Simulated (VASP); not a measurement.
## TiS: single point with PBE

The system is TiS.

```
CELL_PARAMETERS angstrom
3.26717 0.00000 0.00000
-1.63359 2.82945 0.00000
0.00000 0.00000 3.21706
ATOMIC_POSITIONS crystal
Ti 0.66667 0.33333 0.00000
S 0.00000 0.00000 0.50000
```

The cell comes from a database or a generator and needn't be the stable form of this composition.

| Item | Value |
| --- | --- |
| Program | VASP 6.6.1 |
| Task | single point |
| Functional | PBE |
| Potentials or basis | VASP PAW PBE potentials, release 64 (Ti_sv, S) |
| Cutoff | 520 eV |
| k mesh | 9 × 9 × 8 |
| Occupations | fermi-dirac, width 0.05 eV |
| Spin | no spin polarisation |

```yaml
Pressure: 0.3 GPa
Band_gap_on_the_k_mesh: none (metal or under the smearing width)
```

Stress tensor (GPa, compression positive):
```
0.30 0.00 0.00
0.00 0.30 0.00
0.00 0.00 0.15
```

Levels at points of the mesh, in eV from the Fermi level:
```
           k point  band 5  band 6  band 7  band 8  band 9  band 10  band 11  band 12  band 13  band 14
(0.00, 0.00, 0.00)  -15.76   -3.16   -3.16   -2.75   -2.13     1.30     1.30     2.60     2.60     3.85
(0.00, 0.00, 0.50)  -14.35   -7.90   -2.62   -2.62   -0.05    -0.05     1.68     1.85     1.85     6.51
```

Run time: 13 s on 1 thread of Intel(R) Xeon(R) Platinum 8488C (Sapphire Rapids) (shared host), peak memory 0.15 GiB.
